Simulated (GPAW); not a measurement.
Crystal: Nb.

```
Nb
1.0
    -1.66395    1.66395    1.66395
     1.66395   -1.66395    1.66395
     1.66395    1.66395   -1.66395
Nb
1
Direct
  0.00000 0.00000 0.00000
```

```yaml
Program: GPAW 26.7.0
Task: relaxation of cell and atoms
Functional: revPBE
Dispersion: D3(BJ)
Potentials_or_basis: the program's PAW data sets (release 1.2.1) made for this functional
Cutoff: 600 eV
Basis: pw
k_mesh: 11 × 11 × 11
Occupations: fermi-dirac, width 0.05 eV
Spin: no spin polarisation
```

At the start: pressure -12.7 GPa; volume 18.43 Å³/atom.

Question: How do energy, volume and symmetry change on relaxing?

Answer: Over 4 steps the energy falls by 57.6 meV/atom and the volume is 17.03 Å³/atom (-7.6 %); space group Im-3m (No. 229, to 0.05 Å).

The path:
```tsv
step	energy change (eV)	largest force (eV/Å)	pressure (GPa)	volume (Å³)
1	0.0000	0.0000	-12.71	18.43
2	-0.0551	0.0000	-2.90	17.31
3	-0.0576	0.0000	0.11	17.02
4	-0.0576	0.0000	0.00	17.03
```

Final structure:
```
Nb
1.0
    -1.62061    1.62061    1.62061
     1.62061   -1.62061    1.62061
     1.62061    1.62061   -1.62061
Nb
1
Direct
  0.00000 0.00000 0.00000
```

Caveat: the real-space grid changes only in steps as the cell moves; pairwise dispersion overbinds metals, which lowers pressure and volume.

The revPBE+D3(BJ) cell relaxation behind this needed 31 s on one thread of Arm Neoverse V1. The host was shared with other jobs, which can slow a run.
